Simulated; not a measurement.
A 3-atom cell of CdBr2 started from a crystallographic database, relaxed with r2SCAN+rVV10, was run under altered settings. All numbers are computed, without spin polarisation but where a row says otherwise.

```xyz
3
Lattice="1.9905 1.1492 6.2828 -1.9905 1.1492 6.2828 0.0000 -2.2985 6.2828" Properties=species:S:1:pos:R:3 pbc="T T T"
Cd    0.0000    0.0000    0.0000
Br    0.0000    0.0000    4.7168
Br    0.0000    0.0000   14.1316
```

The base run's other keys:
```yaml
kpoints:
  mp_grid: { grid: [4, 4, 4] }
hamiltonian:
  xc: hse06
scf:
  occupations: { method: fixed }
  n_extra_bands: 4
```

It takes 12 iterations with 1701 plane waves at 420 eV and 13 k points, and leaves a mean stress of +1.21 GPa. The gap over this mesh is 4.066 eV.

Outcomes, with energy and stress as changes against the base:
```
                                  setting    outcome  ΔF (meV/atom)  Δ mean stress (GPa)  gap on the mesh (eV)  iterations
                scf.exx.ecutfock_ratio: 2  converged            0.0                  0.0                 4.066          12
 PBE hybrid, exx coeff 0.3, omega 0.3 1/Å  converged              –                 -0.1                 4.058          15
PBE hybrid, exx coeff -0.2, omega 0.5 1/Å    refused              –                    –                     –           –
                     hamiltonian.xc: hiss    refused              –                    –                     –           –
          kpoints.mp_grid.grid: [2, 2, 2]  converged           +206                 +2.5                 4.063          16
```
A dash marks a value that wasn't obtained or can't be compared. Stress is positive in compression.

- PBE hybrid, exx coeff 0.3, omega 0.3 1/Å. That is 30 % exact exchange, screened with ω = 0.3 1/Å, against HSE06's 25 % screened at 0.208 1/Å. The mean stress moves by -0.1 GPa and the gap on the mesh by -0.007 eV (to 4.058). Totals of different functionals aren't comparable.
- PBE hybrid, exx coeff -0.2, omega 0.5 1/Å. The input is refused before any iteration. Error: invalid value for `hamiltonian.xc.exx.coeff`: must be finite and in (0, 1]; got -0.2
- hamiltonian.xc: hiss. The program doesn't start. Error: inconsistent input (scf.exx.singularity, hamiltonian.xc): left to auto with a screened hybrid — auto would keep the own limit of the kernel of several ranges that all end (none), and with it the interaction's periodic images, which move energies and levels by what the mesh and the cell leave; type `singularity […]
- kpoints.mp_grid.grid: [2, 2, 2]. The free energy moves by +206 meV an atom, the mean stress by +2.5 GPa and the gap on the mesh by -0.002 eV (to 4.063). The mesh is too coarse.

Within 1 meV an atom, 0.1 GPa and 0.005 eV of the base stay: scf.exx.ecutfock_ratio: 2.

Spin-orbit coupling is left out.

The program warns that its thresholds are loose for a hybrid's stress.

The meshes of the hybrids are coarse, so their gaps aren't converged to the digits shown.
